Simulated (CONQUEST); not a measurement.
# FeSi2 (Linzhiite) (P4/mmm) in CONQUEST: a series of runs

Aim: see how the results for FeSi2 (Linzhiite) move with the level of theory and the settings. Levels: PBE, PBEsol. Tasks: single point.

All numbers are computed with CONQUEST 1.3; they aren't measurements. Logs are shortened: lines on timing, memory, paths and dates and some standing lists are left out, and cuts for length are marked.

### Step 1. The crystal as given

Symmetry: P4/mmm, No. 123, tetragonal system. The conventional cell has a = 2.684 Å, b = 2.684 Å, c = 5.128 Å, α = 90.00°, β = 90.00°, γ = 90.00°. Fe (site symmetry 4/mmm) has 8 Si at 2.35 Å and 4 Fe at 2.68 Å as nearest neighbours. Around Si (site symmetry 4mm) lie 4 Fe at 2.35 Å and 5 Si at 2.36 to 2.68 Å.

### Step 2. Single point, PBE, collinear spin, ferromagnetic start

Conquest_input reads:

```
IO.Title FeSi2
IO.Coordinates coords.dat
IO.FractionalAtomicCoords T
IO.Iprint 2
IO.Iprint_init 1
General.NumberOfSpecies 2
General.PseudopotentialType hamann
AtomMove.TypeOfRun static
AtomMove.FullStress T
Grid.GridCutoff 150
DM.SolutionMethod diagon
Diag.MPMesh T
Diag.GammaCentred T
Diag.MPMeshX 8
Diag.MPMeshY 8
Diag.MPMeshZ 5
Diag.kT 0.00183747
minE.SCTolerance 1e-6
SC.MaxIters 100
IO.AtomChargeOutput T
Spin.SpinPolarised T
Spin.FixSpin F
SC.LinearMixingFactor 0.3
SC.MaxPulay 8
IO.DumpChargeDensity T
IO.DumpTotPot T
%block ChemicalSpeciesLabel
1 55.850 Fe
2 28.090 Si
%endblock
%block Fe
Atom.SpinNeUp 9.5000
Atom.SpinNeDn 6.5000
%endblock
%block Si
Atom.SpinNeUp 2.0000
Atom.SpinNeDn 2.0000
%endblock
```

coords.dat reads:

```
    5.0720249185     0.0000000000     0.0000000000
    0.0000000000     5.0720249185     0.0000000000
    0.0000000000     0.0000000000     9.6905155671
3
  0.0000000000   0.0000000000   0.0000000000 1 T T T
  0.5000000000   0.5000000000   0.2700000000 2 T T T
  0.5000000000   0.5000000000   0.7300000000 2 T T T
```

Potentials or basis: PseudoDojo NC PBE, DZP, grid cutoff 150 Ha.

The run is started by

```bash
$ Conquest
```

The log of the run:

```text
Simulation cell dimensions:     5.0720 a0 x     5.0720 a0 x     9.6905 a0

      Atomic coordinates (a0)
         Atom         X         Y         Z  Species
            1    0.0000    0.0000    0.0000        1
            2    2.5360    2.5360    2.6164        2
            3    2.5360    2.5360    7.0741        2

         Monkhorst-Pack mesh:   8 x   8 x   5 gamma-centred
        This calculation includes non-local pseudopotentials,
         with a maximum core radius of      7.12043063

    Job title: FeSi2
    Job to be run: static calculation

    Ground state search:
      Support functions represented with PAO basis
      1:1 PAO to SF mapping
      Spin-polarised electrons; population difference free
      Solving for the K matrix using diagonalisation
      Using Fermi-Dirac smearing

    Integration grid size:     32 x   32 x   60

    Integration grid spacing:  0.159 a0 x 0.159 a0 x 0.162 a0

    Number of species:  2
    --------------------------------------------------------
    |   #  mass (au)  Charge (e)  SF Rad (a0)  NSF  Label  |
    --------------------------------------------------------
    |   1     55.850      16.000        7.106   19  Fe     |
    |   2     28.090       4.000        7.429   13  Si     |
    --------------------------------------------------------
          SCF tolerance:                 0.00000100
          SCF iterations:               100

    The functional used will be GGA PBE96

           radial cut-off to be used is taken to be max PAO cut-off radius for this species:    6.878695

           greatest ang. mom. for making density from PAOs:  2

           radial cut-off to be used is taken to be max PAO cut-off radius for this species:    7.120431

           greatest ang. mom. for making density from PAOs:  2
    Minimum blocs/proc is      960. Maximum blocs/proc is      960
    set_atom_dens: In set_atomic_density, electrons (spin=1):      13.500000000000
    set_atom_dens: In set_atomic_density, electrons (spin=2):      10.500000000000
 matrix_size & matrix_size_padH =           45          45

    Screened ion int: energy:    -107.051243080709 Ha

    new_SC_potl: Starting.  Tolerance:  0.10000E-05

    PulayMixSC: Starting Pulay mixing, A_up =  0.300 A_dn =  0.300
    PulayMixSC: Spin populations are to be relaxed.
          Harris-Foulkes Energy            :      -133.811118794953074 Ha
          GroundState Energy (E-(1/2)TS)   :      -133.811276610779885 Ha
          Free Energy (E-TS)               :      -133.811434426606667 Ha
          DFT Total Energy                 :      -133.604220562428168 Ha
          Total number of electrons        :        23.999999999999716
          Number of electrons spin up      :        13.499999999999597
          Number of electrons spin down    :        10.500000000000121
          Spin polarisation (NeUP - NeDN)  :         2.999999999999476
    PulayMixSC: Pulay iteration     1 residual:              0.17301E-01
          Harris-Foulkes Energy            :      -133.860372330402640 Ha
          GroundState Energy (E-(1/2)TS)   :      -133.860706841652160 Ha
          Free Energy (E-TS)               :      -133.861041352901708 Ha
          DFT Total Energy                 :      -133.220778137086000 Ha
          Total number of electrons        :        24.000007888368412
          Number of electrons spin up      :        13.199017012886625
          Number of electrons spin down    :        10.800990875481787
          Spin polarisation (NeUP - NeDN)  :         2.398026137404837
    PulayMixSC: Pulay iteration     2 residual:              0.16981E-01
          Harris-Foulkes Energy            :      -133.808212211414912 Ha
          GroundState Energy (E-(1/2)TS)   :      -133.808442395083205 Ha
          Free Energy (E-TS)               :      -133.808672578751526 Ha
          DFT Total Energy                 :      -133.697482204120490 Ha
          Total number of electrons        :        24.000009931802840
          Number of electrons spin up      :        13.103058963610987
          Number of electrons spin down    :        10.896950968191852
          Spin polarisation (NeUP - NeDN)  :         2.206107995419135
    PulayMixSC: Pulay iteration     3 residual:              0.11900E-01
          Harris-Foulkes Energy            :      -133.810104132293532 Ha
          GroundState Energy (E-(1/2)TS)   :      -133.810287096367603 Ha
          Free Energy (E-TS)               :      -133.810470060441673 Ha
          DFT Total Energy                 :      -133.805726144455633 Ha
          Total number of electrons        :        24.000027240164343
          Number of electrons spin up      :        12.356771156241686
          Number of electrons spin down    :        11.643256083922655
          Spin polarisation (NeUP - NeDN)  :         0.713515072319032
    PulayMixSC: Pulay iteration     4 residual:              0.44929E-02
          Harris-Foulkes Energy            :      -133.808987670828401 Ha
          GroundState Energy (E-(1/2)TS)   :      -133.809212577648623 Ha
          Free Energy (E-TS)               :      -133.809437484468845 Ha
          DFT Total Energy                 :      -133.803827891351176 Ha
          Total number of electrons        :        24.000026147393804
          Number of electrons spin up      :        12.436012629901601
          Number of electrons spin down    :        11.564013517492201
          Spin polarisation (NeUP - NeDN)  :         0.871999112409400
    PulayMixSC: Pulay iteration     5 residual:              0.50294E-02
          Harris-Foulkes Energy            :      -133.812572763364415 Ha
          GroundState Energy (E-(1/2)TS)   :      -133.812695675863608 Ha
          Free Energy (E-TS)               :      -133.812818588362830 Ha
          DFT Total Energy                 :      -133.812922202898307 Ha
          Total number of electrons        :        24.000030100972722
          Number of electrons spin up      :        12.152823598089793
          Number of electrons spin down    :        11.847206502882928
          Spin polarisation (NeUP - NeDN)  :         0.305617095206864
    PulayMixSC: Pulay iteration     6 residual:              0.16350E-02
          Harris-Foulkes Energy            :      -133.813187032346576 Ha
          GroundState Energy (E-(1/2)TS)   :      -133.813339276579114 Ha
          Free Energy (E-TS)               :      -133.813491520811681 Ha
[... 99 lines left out ...]
          DFT Total Energy                 :      -133.813242312547118 Ha
          Total number of electrons        :        24.000023969088964
          Number of electrons spin up      :        12.001370893146195
          Number of electrons spin down    :        11.998653075942768
          Spin polarisation (NeUP - NeDN)  :         0.002717817203427
    PulayMixSC: Pulay iteration    18 residual:              0.97331E-05
          Harris-Foulkes Energy            :      -133.813242370094741 Ha
          GroundState Energy (E-(1/2)TS)   :      -133.813423707280833 Ha
          Free Energy (E-TS)               :      -133.813605044466925 Ha
          DFT Total Energy                 :      -133.813242348437825 Ha
          Total number of electrons        :        24.000022980677315
          Number of electrons spin up      :        12.000306648375940
          Number of electrons spin down    :        11.999716332301375
          Spin polarisation (NeUP - NeDN)  :         0.000590316074565
    PulayMixSC: Pulay iteration    19 residual:              0.52439E-05
          Harris-Foulkes Energy            :      -133.813242175084298 Ha
          GroundState Energy (E-(1/2)TS)   :      -133.813423617178785 Ha
          Free Energy (E-TS)               :      -133.813605059273272 Ha
          DFT Total Energy                 :      -133.813242171281360 Ha
          Total number of electrons        :        24.000023161099339
          Number of electrons spin up      :        12.000367824290255
          Number of electrons spin down    :        11.999655336809084
          Spin polarisation (NeUP - NeDN)  :         0.000712487481170
    PulayMixSC: Pulay iteration    20 residual:              0.26053E-05
          Harris-Foulkes Energy            :      -133.813242019347172 Ha
          GroundState Energy (E-(1/2)TS)   :      -133.813423482155827 Ha
          Free Energy (E-TS)               :      -133.813604944964510 Ha
          DFT Total Energy                 :      -133.813242018591893 Ha
          Total number of electrons        :        24.000024523403699
          Number of electrons spin up      :        11.999941594005149
          Number of electrons spin down    :        12.000082929398550
          Spin polarisation (NeUP - NeDN)  :        -0.000141335393401
    PulayMixSC: Pulay iteration    21 residual:              0.10583E-05
          Harris-Foulkes Energy            :      -133.813242187101622 Ha
          GroundState Energy (E-(1/2)TS)   :      -133.813423651414269 Ha
          Free Energy (E-TS)               :      -133.813605115726943 Ha
          DFT Total Energy                 :      -133.813242186719037 Ha
          Total number of electrons        :        24.000024556478962
          Number of electrons spin up      :        11.999875221070933
          Number of electrons spin down    :        12.000149335408029
          Spin polarisation (NeUP - NeDN)  :        -0.000274114337095
    PulayMixSC: Pulay iteration    22 residual:              0.71571E-06
    PulayMixSC: Reached SCF tolerance of  0.71571E-06 after     22 iterations
      | Number of electrons (u/d)=        11.999875       12.000149
      |* band energy as 2Tr[K.H] =       -26.282735947138487 Ha
      |  screened ion-ion energy =      -107.051243080709199 Ha
      |  Ha correction           =        -0.758177202858253 Ha
      |  XC correction           =         0.278915817684454 Ha
      | GS Energy as E-(1/2)TS   =      -133.813423651414269 Ha
      | Free Energy as E-TS      =      -133.813605115726943 Ha
      |* Harris-Foulkes energy   =      -133.813242187101622 Ha
      |* DFT total energy        =      -133.813242186719037 Ha
      |  estimated accuracy      =        -0.000000000382585 Ha

    force: Forces on atoms (Ha/a0)
    force:  Atom   X              Y              Z
    force:     1   0.0000000000  -0.0000000000  -0.0000000000
    force:     2  -0.0000000000  -0.0000000000   0.0155794978
    force:     3   0.0000000000  -0.0000000000  -0.0155794978

    force: Maximum force :        0.01557950(Ha/a0) on atom         3 in z direction
    force: Force Residual:        0.01272061 Ha/a0
    force: Total stress:         -8.84513421     0.00000000     0.00000000 GPa
                             0.00000000    -8.84513421    -0.00000000
                             0.00000000    -0.00000000    -6.19662012
    force: Average pressure:      7.96229618 GPa

    force: Finished force
    get_E_and_F: Change in energy during last step of electronic optimisation: -0.16775E-06

    BIBLIOGRAPHY: Please consider citing the following references in the conquest.bib file

    CONQUEST:         Bowler2002pt, Miyazaki2004, Nakata2020
    Basis:            Bowler2019
    DM:               Bowler:2006xr
    Pseudopotentials: Hamann2013, Bowler2019
    XC functional:    Perdew1996
```

It took 2.9 min on 1 thread of AMD EPYC 9R45 (Zen 5), shared host; peak memory 0.86 GiB.

Results:

| Quantity | Value |
| --- | --- |
| Free energy | -3641.2537 eV |
| Pressure | 8.0 GPa |
| Largest force | 0.801 eV/Å |
| Band gap on the k mesh | none (metal or under the smearing width) |
| Net moment | 0.00 μB per cell |
| Mulliken charges | Fe -0.09; Si +0.04 e |

Forces on the atoms (eV/Å):
```
Fe   0.000  0.000  0.000
Si   0.000  0.000  0.801
Si   0.000  0.000 -0.801
```

Caveat: Mulliken charges move with the basis; the starting moments collapsed, and a magnetic state may lie lower; the basis of atomic orbitals isn't converged, which shifts pressures, moduli and gaps.

### Step 3. Single point, PBE, collinear spin, ferromagnetic start (atoms moved at random, drawn with an rms of 0.05 Å)

Changes to Conquest_input since step 2:

```diff
@@ -24,4 +24,2 @@
 SC.MaxPulay 8
-IO.DumpChargeDensity T
-IO.DumpTotPot T
 %block ChemicalSpeciesLabel
```

coords.dat reads:

```
    5.0720249185     0.0000000000     0.0000000000
    0.0000000000     5.0720249185     0.0000000000
    0.0000000000     0.0000000000     9.6905155671
3
  0.9906510000   0.9834370000   0.0041490000 1 T T T
  0.5086400000   0.5145680000   0.2666360000 2 T T T
  0.4897680000   0.4894970000   0.7323370000 2 T T T
```

Potentials or basis: PseudoDojo NC PBE, DZP, grid cutoff 150 Ha.

The run is started by

```bash
$ Conquest
```

The log of the run:

```text
Simulation cell dimensions:     5.0720 a0 x     5.0720 a0 x     9.6905 a0

      Atomic coordinates (a0)
         Atom         X         Y         Z  Species
            1    5.0246    4.9880    0.0402        1
            2    2.5798    2.6099    2.5838        2
            3    2.4841    2.4827    7.0967        2

         Monkhorst-Pack mesh:   8 x   8 x   5 gamma-centred
        This calculation includes non-local pseudopotentials,
         with a maximum core radius of      7.12043063

    Job title: FeSi2
    Job to be run: static calculation

    Ground state search:
      Support functions represented with PAO basis
      1:1 PAO to SF mapping
      Spin-polarised electrons; population difference free
      Solving for the K matrix using diagonalisation
      Using Fermi-Dirac smearing

    Integration grid size:     32 x   32 x   60

    Integration grid spacing:  0.159 a0 x 0.159 a0 x 0.162 a0

    Number of species:  2
    --------------------------------------------------------
    |   #  mass (au)  Charge (e)  SF Rad (a0)  NSF  Label  |
    --------------------------------------------------------
    |   1     55.850      16.000        7.106   19  Fe     |
    |   2     28.090       4.000        7.429   13  Si     |
    --------------------------------------------------------
          SCF tolerance:                 0.00000100
          SCF iterations:               100

[... 172 lines left out ...]
          Spin polarisation (NeUP - NeDN)  :         0.062999608579570
[... 58 lines left out ...]
          DFT Total Energy                 :      -133.810882510315736 Ha
          Total number of electrons        :        24.000037228914579
          Number of electrons spin up      :        11.999530126932578
          Number of electrons spin down    :        12.000507101982002
          Spin polarisation (NeUP - NeDN)  :        -0.000976975049424
    PulayMixSC: Pulay iteration    24 residual:              0.16329E-05
          Harris-Foulkes Energy            :      -133.810882560364377 Ha
          GroundState Energy (E-(1/2)TS)   :      -133.811061453353517 Ha
          Free Energy (E-TS)               :      -133.811240346342629 Ha
          DFT Total Energy                 :      -133.810882560312848 Ha
          Total number of electrons        :        24.000035266547997
          Number of electrons spin up      :        11.999780696087917
          Number of electrons spin down    :        12.000254570460077
          Spin polarisation (NeUP - NeDN)  :        -0.000473874372160
    PulayMixSC: Pulay iteration    25 residual:              0.48072E-06
    PulayMixSC: Reached SCF tolerance of  0.48072E-06 after     25 iterations
      | Number of electrons (u/d)=        11.999781       12.000255
      |* band energy as 2Tr[K.H] =       -26.309142372240970 Ha
      |  screened ion-ion energy =      -107.008909842423620 Ha
      |  Ha correction           =        -0.773726821235796 Ha
      |  XC correction           =         0.280895305388812 Ha
      | GS Energy as E-(1/2)TS   =      -133.811061453353517 Ha
      | Free Energy as E-TS      =      -133.811240346342629 Ha
      |* Harris-Foulkes energy   =      -133.810882560364377 Ha
      |* DFT total energy        =      -133.810882560312848 Ha
      |  estimated accuracy      =        -0.000000000051529 Ha

    force: Forces on atoms (Ha/a0)
    force:  Atom   X              Y              Z
    force:     1   0.0053815112   0.0106512258  -0.0086166486
    force:     2  -0.0059083989  -0.0098700060   0.0299263316
    force:     3   0.0007360222  -0.0008599338  -0.0212431705

    force: Maximum force :        0.02992633(Ha/a0) on atom         2 in z direction
    force: Force Residual:        0.02378460 Ha/a0
    force: Total stress:        -10.34239890    -0.29048056     1.32613205 GPa
                            -0.29048056   -10.16563368     1.75947592
                             1.32613205     1.75947592    -6.75476088
    force: Average pressure:      9.08759782 GPa

    force: Finished force
    get_E_and_F: Change in energy during last step of electronic optimisation: -0.47533E-07

    BIBLIOGRAPHY: Please consider citing the following references in the conquest.bib file

    CONQUEST:         Bowler2002pt, Miyazaki2004, Nakata2020
    Basis:            Bowler2019
    DM:               Bowler:2006xr
    Pseudopotentials: Hamann2013, Bowler2019
    XC functional:    Perdew1996
```

It took 3.1 min on 1 thread of AMD EPYC 9R45 (Zen 5), shared host; peak memory 0.86 GiB.

What came out:

```
Free energy            : -3641.1893 eV
Pressure               : 9.1 GPa
Largest force          : 1.649 eV/Å
Band gap on the k mesh : none (metal or under the smearing width)
Net moment             : 0.00 μB per cell
Mulliken charges       : Fe -0.06; Si +0.00, +0.05 e
```

Forces on the atoms (eV/Å):
```
Fe   0.277  0.548 -0.443
Si  -0.304 -0.508  1.539
Si   0.038 -0.044 -1.092
```

Caveat: Mulliken charges move with the basis; the starting moments collapsed, and a magnetic state may lie lower; the basis of atomic orbitals isn't converged, which shifts pressures, moduli and gaps.

### Step 4. Single point, PBEsol, collinear spin, ferromagnetic start (atoms moved at random, drawn with an rms of 0.15 Å)

Changes to Conquest_input since step 3:

```diff
@@ -7,2 +7,3 @@
 General.PseudopotentialType hamann
+General.DistanceUnits A
 AtomMove.TypeOfRun static
```

coords.dat reads:

```
    2.6840000000     0.0000000000     0.0000000000
    0.0000000000     2.6840000000     0.0000000000
    0.0000000000     0.0000000000     5.1280000000
3
  0.9694020000   0.0331500000   0.9831130000 1 T T T
  0.4435190000   0.5016410000   0.2745850000 2 T T T
  0.4551050000   0.5172750000   0.7308460000 2 T T T
```

Potentials or basis: PseudoDojo NC PBEsol, SZP, grid cutoff 150 Ha.

The run is started by

```bash
$ Conquest
```

Wall time 73 s (1 thread of AMD EPYC 9R45 (Zen 5), shared host); peak memory 0.58 GiB.

It converged, with:

```yaml
Free_energy: -3637.5512 eV
Pressure: 7.0 GPa
Largest_force: 1.466 eV/Å
Band_gap_on_the_k_mesh: none (metal or under the smearing width)
Net_moment: 0.00 μB per cell
Mulliken_charges: Fe +0.77; Si -0.32, -0.44 e
```

Forces in eV/Å, atoms in the order of the input:
```
Fe  -0.460 -0.529  1.288
Si   0.214  0.257 -0.624
Si   0.247  0.273 -0.659
```

Stress tensor (GPa, compression positive):
```
 7.10  0.54 -0.18
 0.54  7.11 -0.09
-0.18 -0.09  6.91
```

Caveat: the log labels positions in bohr as Å; the atomic basis is small; Mulliken charges move with the basis; the starting moments collapsed, and a magnetic state may lie lower; the basis of atomic orbitals isn't converged, which shifts pressures, moduli and gaps.
